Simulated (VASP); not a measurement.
**BPO4: band structure with PBE**

The system is BPO4.

```
P O B
1.0
    -2.16600    2.16600    3.32000
     2.16600   -2.16600    3.32000
     2.16600    2.16600   -3.32000
P O B
1 4 1
Direct
  0.00000 0.00000 0.00000
  0.00700 0.60900 0.87800
  0.87100 0.99300 0.60200
  0.73100 0.12900 0.12200
  0.39100 0.26900 0.39800
  0.75000 0.25000 0.50000
```

| Property | Result |
| --- | --- |
| Program | VASP 6.6.1 |
| Task | band structure |
| Functional | PBE |
| Potentials or basis | VASP PAW PBE potentials, release 64 (P, O, B) |
| Cutoff | 520 eV |
| k mesh | 9 × 9 × 9 |
| Occupations | fermi-dirac, width 0.05 eV |
| Spin | no spin polarisation |
| Further INCAR settings | ALGO = Fast; EDIFF = 1e-06 |

```json
{"Pressure": "7.7 GPa", "Largest force": "1.425 eV/Å", "Band gap on the k mesh": "7.48 eV, indirect (least direct gap 7.68 eV)", "Band gap along the path": "7.47 eV, indirect (least direct gap 7.68 eV)"}
```

Forces on the atoms (eV/Å):
```
P    0.000  0.000  0.000
O    0.899  0.429  1.019
O   -0.429  0.899 -1.019
O   -0.899 -0.429  1.019
O    0.429 -0.899 -1.019
B    0.000  0.000  0.000
```

Stress tensor (GPa, compression positive):
```
7.98 0.00 0.00
0.00 7.98 0.00
0.00 0.00 7.27
```

Levels at the corners of the path, in eV from the valence-band top:
| point | band 14 | band 15 | band 16 | band 17 | band 18 | band 19 |
| --- | --- | --- | --- | --- | --- | --- |
| Γ | -1.06 | -0.21 | -0.21 | 7.47 | 8.47 | 10.53 |
| X | -0.60 | -0.20 | -0.11 | 9.40 | 9.71 | 9.90 |
| X | -0.60 | -0.20 | -0.11 | 9.40 | 9.71 | 9.90 |
| Y | -0.83 | -0.30 | -0.20 | 9.28 | 9.65 | 9.94 |
| Y | -0.83 | -0.30 | -0.20 | 9.28 | 9.65 | 9.94 |
| S | -1.24 | -0.27 | -0.13 | 9.10 | 9.49 | 10.20 |
| S | -1.24 | -0.27 | -0.13 | 9.10 | 9.49 | 10.20 |
| Γ | -1.06 | -0.21 | -0.21 | 7.47 | 8.47 | 10.53 |
| Γ | -1.06 | -0.21 | -0.21 | 7.47 | 8.47 | 10.53 |
| Z | -2.04 | 0.00 | 0.00 | 9.55 | 9.55 | 10.01 |
| Z | -2.04 | 0.00 | 0.00 | 9.55 | 9.55 | 10.01 |
| S1 | -1.24 | -0.27 | -0.13 | 9.10 | 9.49 | 10.20 |
| S1 | -1.24 | -0.27 | -0.13 | 9.10 | 9.49 | 10.20 |
| N | -0.78 | -0.37 | -0.04 | 8.88 | 9.71 | 10.19 |
| N | -0.78 | -0.37 | -0.04 | 8.88 | 9.71 | 10.19 |
| P | -0.66 | -0.34 | -0.24 | 9.42 | 9.48 | 9.97 |
| P | -0.66 | -0.34 | -0.24 | 9.42 | 9.48 | 9.97 |
| Y1 | -0.83 | -0.30 | -0.20 | 9.28 | 9.65 | 9.94 |
| Y1 | -0.83 | -0.30 | -0.20 | 9.28 | 9.65 | 9.94 |
| Z | -2.04 | 0.00 | 0.00 | 9.55 | 9.55 | 10.01 |
| X | -0.60 | -0.20 | -0.11 | 9.40 | 9.71 | 9.90 |
| P | -0.66 | -0.34 | -0.24 | 9.42 | 9.48 | 9.97 |

Run time: 3.2 min on 1 thread of AMD EPYC 9R14 (Zen 4) (shared host), peak memory 0.31 GiB.

Caveat: forces of over 1 eV/Å show positions far from the minimum, so gaps and moduli don't describe the material at rest. PBE gaps usually lie below the measured ones, often by a third to a half.
